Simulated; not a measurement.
Strain response of Zr2Cu

Computed with DFT PBE, scalar-relativistic, plane waves, PAW. (420 eV cutoff, 12×12×4 k-mesh, Gaussian smearing of 0.10 eV, no spin polarisation)

Reference structure (relaxed):

```
CELL_PARAMETERS angstrom
3.23088 0.00000 0.00000
0.00000 3.23088 0.00000
0.00000 0.00000 11.20309
ATOMIC_POSITIONS crystal
Zr 0.00000 0.00000 0.34582
Zr 0.50000 0.50000 0.15418
Zr 0.50000 0.50000 0.84582
Zr 0.00000 0.00000 0.65418
Cu 0.00000 0.00000 0.00000
Cu 0.50000 0.50000 0.50000
```

Deformation: biaxial strain in the a-b plane, with the length and tilt of c and the atoms relaxed, all within the symmetry that the strain leaves. Energies are extrapolated to zero smearing.

```tsv
strain (%)	ΔE (meV/atom)	a (Å)	b (Å)	c (Å)
-6.0	46.1	3.037	3.037	12.210
-4.0	23.1	3.102	3.102	11.833
-2.0	5.9	3.166	3.166	11.496
+0.0	0.0	3.231	3.231	11.203
+2.0	6.3	3.296	3.296	10.931
+4.0	24.1	3.360	3.360	10.671
+6.0	52.4	3.425	3.425	10.405
```

**Question.** Does one stiffness describe the whole range?

**Answer.** No: the innermost pair of points gives (1/V) d²E/dε² = 251 GPa and a cubic fit over all points 223 GPa, so terms beyond the third order count over this range.

**Question.** How does the free axis c answer a small strain?

**Answer.** Between the innermost points its strain is -1.26 times the applied one.

Wall-clock times with 6 atoms in the input, where recorded: PBE single point, 7.6 s; PBE cell relaxation (6 runs), 46 to 71 s each. They ran on one thread (processor not recorded). Launch command: `dft run input.yaml --threads 1 --pin off --max-ram 1331MiB --backend cpu --events-out ev --progress --plain --runs-dir out`. The times give a sense of scale, and aren't a controlled comparison. The program was a development build.
